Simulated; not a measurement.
The cell is COD entry 1509289, as deposited and not checked against the literature; nothing was relaxed.

Input and log of a run on CuAgO2: DFT, PBE, PAW with the program's default frozen-core files, scalar-relativistic.

```yaml
crystal:
  lattice:
    - [3.0378, -1.4044, 0.0]
    - [3.0378, 1.4044, 0.0]
    - [-1.81353, 0.0, 5.58578]
  atoms:
    - { symbol: Cu, position: [0.5, 0.5, 0.5] }
    - { symbol: Ag, position: [0.0, 0.0, 0.0] }
    - { symbol: O, position: [0.1457, 0.1457, 0.699] }
    - { symbol: O, position: [0.8543, 0.8543, 0.301] }
kpoints:
  mp_grid: { grid: [16, 16, 8] }
  band_path:
    path:
      - [0.0, 0.0, 0.0]
      - [-0.3090645209, 0.3090645209, 0.0]
      - [-0.6909354791, -0.3090645209, 0.0]
      - [-0.5, -0.5, 0.0]
      - [0.0, 0.0, 0.0]
      - [-0.5, -0.5, 0.5]
      - [-0.7098045084, -0.2901954916, 0.5]
      - [-0.2901954916, 0.2901954916, 0.5]
      - [0.0, 0.0, 0.5]
    npoints: 8
scf:
  occupations: { method: fermi_dirac, width: 0.03 }
hamiltonian:
  xc: pbe
  pseudopotentials: { kind: paw }
output:
  forces: true
  stress: true
  eigenvalues: true
  efg: { contact_densities: true }
  populations: true
  bader: true
  dos: { projected: true, de: 0.2, e_range: [-14, 8] }
```

What the program printed:

```
Ag: output.efg is read without spin–orbit coupling, which moves field gradients at and beside such atoms by some per cent and up to a factor of two; PAW files take it under magnetization.noncollinear and magnetization.spin_orbit
Engine: dft
Pseudopotentials: kind: paw
Pseudopotential: Cu, paw, valence charge 19, recommended cutoff 420 eV (normal)
Pseudopotential: Ag, paw, valence charge 19, recommended cutoff 420 eV (normal)
Pseudopotential: O, paw, valence charge 6, recommended cutoff 420 eV (normal)
Functional definition: PBE
  parameter kappa = 0.804
  parameter beta = 0.06672455060314922
  exchange = pbe_x(kappa = kappa, mu = beta*pi^2/3)
  correlation = pbe_c(beta = beta)
Crystal: 4 atoms, lattice volume = 47.661 Å³
Basis set: ecut = 420 eV, 945 PW (Γ), exchange–correlation on 48×48×80 points (8 copies of the dense FFT grid, shifted against one another)
Bands: 30, of which v1, the nominal top of the filled ones, is band 25 counted from 1 (24 counted from 0)
Symmetry: 4 space group operations
Space group: C2/m (ITA 12), of the structure as read, at distance tolerance 3.6e-5 Å
k-points: 554 of 2048
Non-local potential: Cu, projectors of the file, l = 0: 3, l = 1: 2, l = 2: 3, l = 3: 1
Non-local potential: Ag, projectors of the file, l = 0: 3, l = 1: 2, l = 2: 2, l = 3: 1
Non-local potential: O, projectors of the file, l = 0: 2, l = 1: 2, l = 2: 1
PAW form: soft (Blöchl's): semilocal exchange-correlation on the pseudo side does not see the compensation charge
PAW one-centre angular grid: Cu, 590 points (default); XC on 64 Gauss nodes
PAW one-centre angular grid: Ag, 590 points (default); XC on 64 Gauss nodes
PAW one-centre angular grid: O, 110 points (default); XC on 64 Gauss nodes
Initial density: superposition of atomic densities (neutral atoms: chi_scale 0, normalization atom), corrected by the library's trained network
Initial wavefunctions: pseudopotential atomic-orbital guess
Functional: x = pbe(κ = 0.804, μ = 0.2195149727645171), c = pbe(β = 0.06672455060314922)
SCF iter   1: F=—  HF=-15346.969146 eV  |F-HF|=—  |Δ(HF+E_count)|=         —  Δρ=1.37e-2  dr2=8.00e-2  ethr=1.77e-3  ⟨swp⟩=5.6  Hψ=60710  notcnv=0
preconditioner: auto → Kerker (q_TF=auto, 2.750 Å⁻¹)  [metal: Δε(μ)=0.023 eV  Ē_g=11.122 eV  σ=0.030 eV  W_gap=0.19  n_scr=20 (ndim 8)  ℏωp=31.4 eV  f_vac=0.006  D(μ)=0.56/eV (n_scr^D=2)]
SCF iter   2: F=—  HF=-15346.961759 eV  |F-HF|=—  |Δ(HF+E_count)|=   7.39e-3  Δρ=3.77e-3  dr2=1.04e-2  ethr=1.60e-4  ⟨swp⟩=2.0  Hψ=22916  notcnv=0  defer=96
SCF iter   3: F=—  HF=-15346.960267 eV  |F-HF|=—  |Δ(HF+E_count)|=   1.49e-3  Δρ=2.10e-3  dr2=5.65e-3  ethr=2.07e-5  ⟨swp⟩=1.9  Hψ=17845  notcnv=0  defer=132
SCF iter   4: F=—  HF=-15346.959519 eV  |F-HF|=—  |Δ(HF+E_count)|=   7.47e-4  Δρ=7.20e-4  dr2=1.04e-3  ethr=1.13e-5  ⟨swp⟩=1.0  Hψ=16483  notcnv=0  defer=132
SCF iter   5: F=—  HF=-15346.959320 eV  |F-HF|=—  |Δ(HF+E_count)|=   1.99e-4  Δρ=2.44e-4  dr2=1.01e-4  ethr=2.08e-6  ⟨swp⟩=2.1  Hψ=25932  notcnv=0  defer=132
SCF iter   6: F=—  HF=-15346.959295 eV  |F-HF|=—  |Δ(HF+E_count)|=   2.50e-5  Δρ=1.16e-4  dr2=1.50e-5  ethr=2.02e-7  ⟨swp⟩=2.6  Hψ=26826  notcnv=0  defer=132
SCF iter   7: F=—  HF=-15346.959282 eV  |F-HF|=—  |Δ(HF+E_count)|=   1.28e-5  Δρ=5.77e-5  dr2=1.74e-6  ethr=3.00e-8  ⟨swp⟩=2.0  Hψ=25072  notcnv=0  defer=133
SCF iter   8: F=—  HF=-15346.959282 eV  |F-HF|=—  |Δ(HF+E_count)|=   5.67e-9  Δρ=1.71e-5  dr2=1.49e-7  ethr=3.47e-9  ⟨swp⟩=2.3  Hψ=26263  notcnv=0  defer=133
SCF iter   9: F=-15346.959282 eV  HF=-15346.959282 eV  |F-HF|=1.54e-8  |Δ(HF+E_count)|=   1.61e-8  Δρ=8.13e-6  dr2=3.64e-8  ethr=2.00e-10  ⟨swp⟩=4.9  Hψ=58755  notcnv=0
SCF 1 converged in 9 iterations: F = -15346.959282 eV  dr2 = 3.64e-8
  greatest PAW one-centre occupation: 1.000 electrons in one spin orbital (limit 2), on the Ag atom at site 1 (counted from 0), in its partial waves of l = 0
NSCF: frozen V_eff on 65 k-points
SCF converged after 9 iterations
Free energy (F): -15346.959282 eV
Harris-Foulkes:  -15346.959282 eV  (|F-HF|=1.54e-8)
Internal energy: -15346.956536 eV  (E = F + TS)
E sigma→0 (E₀):  -15346.957909 eV
Entropy (-TS):   -0.002746 eV (-0.687 meV/atom)
Fermi energy:    11.648298 eV
--- Per-component energies (eV) ---
  E_band       = -748.784735
  E_kinetic    = 1170.265164
  E_local      = -7880.368188  (includes V_loc(G=0)·N_el)
  E_nonlocal   = 561.178608
  E_hartree    = 3427.095367
  E_xc         = -419.447812
  E_vxc        = -535.346523  (∫ρ·V_xc dr)
  E_paw        = -5872.584261  (= ΣΔE_a)
  E_vpaw       = -918.706162  (= ΣTr[D̂ρ^β])
  E_aug_tail   = 0.005060  (compensation charges beyond the density's cutoff)
  E_ewald      = -6333.100474
  E_smearing   = -0.002746  (= −TS)
  E_closure    = -0.000000  (closes the sum)
  Σ components = -15346.959282   (vs F -15346.959282, Δ=0.00e0)
--- Forces (eV/Å), atoms counted from 1 ---
  atom   1  Cu     0.00000000     0.00000000     0.00000000
  atom   2  Ag     0.00000000     0.00000000     0.00000000
  atom   3  O     -0.11371549     0.00000000     0.37328838
  atom   4  O      0.11371549     0.00000000    -0.37328838
  max |Σ_I F_I| component: 5.55e-17 eV/Å
--- Stress (GPa, compression-positive) ---
        2.808859       0.000000       1.849424
        0.000000       4.900497       0.000000
        1.849433       0.000000       2.748074
  P = ⅓ Tr σ = 3.4858 GPa (34.858 kbar)
--- PAW observables at the nuclei: V_zz in 10²¹ V/m², potentials from the cell's mean, atoms counted from 1 ---
  atom   1  Cu V_zz =   -12.121076   η = 0.1446   by run symmetry: allowed
            electrostatic potential = -3756.876919 V   contact ρ = 147561.167070 e/Å³
  atom   2  Ag V_zz =    -8.414053   η = 0.5276   by run symmetry: allowed
            electrostatic potential = -7477.748697 V   contact ρ = 948377.398404 e/Å³
  atom   3  O  V_zz =    -6.565005   η = 0.1548   by run symmetry: allowed
            electrostatic potential = -625.771444 V   contact ρ = 2160.315753 e/Å³
  atom   4  O  V_zz =    -6.565005   η = 0.1548   by run symmetry: allowed
            electrostatic potential = -625.771444 V   contact ρ = 2160.315753 e/Å³
--- Band table (eV; the first three rows and the last of 554) ---
  k-point 0: bands = ["-101.5611", "-79.0905", "-59.2429", "-59.1995", "-58.2728", "-42.6228", "-42.5829", "-42.5099", "-7.5667", "-6.2708", "4.4554", "5.8354", "6.5803", "7.3629", "7.9155", "8.6121", "8.8268", "8.8369", "8.9077", "8.9232", "9.2256", "9.2575", "9.4575", "9.7765", "11.2312", "12.8041", "12.9530", "17.3888", "19.4296", "24.3903"]
  k-point 1: bands = ["-101.5611", "-79.0905", "-59.2429", "-59.1995", "-58.2728", "-42.6228", "-42.5829", "-42.5099", "-7.5507", "-6.2938", "4.5465", "5.8437", "6.6144", "7.3354", "7.8385", "8.3814", "8.7148", "8.7258", "8.8874", "9.0102", "9.2382", "9.4001", "9.6088", "9.7501", "11.2672", "12.7863", "13.1035", "17.2106", "19.6281", "24.3832"]
  k-point 2: bands = ["-101.5611", "-79.0905", "-59.2429", "-59.1995", "-58.2728", "-42.6228", "-42.5829", "-42.5099", "-7.5096", "-6.3517", "4.8027", "5.8639", "6.7129", "7.1912", "7.6145", "8.0218", "8.5200", "8.6970", "8.8998", "8.9600", "9.2194", "9.6334", "9.6695", "9.9850", "11.2449", "12.7414", "13.5411", "16.7681", "20.1225", "24.2453"]
  k-point 553: bands = ["-101.5610", "-79.0894", "-59.2432", "-59.1998", "-58.2747", "-42.6338", "-42.5860", "-42.5186", "-7.0986", "-6.2527", "5.0338", "5.5129", "5.8721", "6.8260", "6.8732", "7.5961", "8.2417", "8.8757", "9.0772", "9.3790", "9.6131", "9.7612", "9.9497", "10.5056", "11.1684", "12.5809", "16.0346", "16.7608", "19.4390", "20.8804"]
--- Löwdin populations: 4 sites ---
  site symbol       q [e]
     0     Cu     17.7990
     1     Ag     18.3186
     2      O      6.8340
     3      O      6.8340
  spilling = 0.004287 (of n_electrons = 50.000000)
--- Bader charges: 4 sites ---
  site symbol  charge [e]  shift [e]
     0     Cu      1.1802     0.0097
     1     Ag      0.6549     0.0012
     2      O     -0.9176     0.0042
     3      O     -0.9176     0.0042
  estimated error of the sums over rays = 3.8e-4 e
```

Cost: the run behind this (4 atoms in its input) took 55 s on one thread (processor not recorded). The program was a development build.
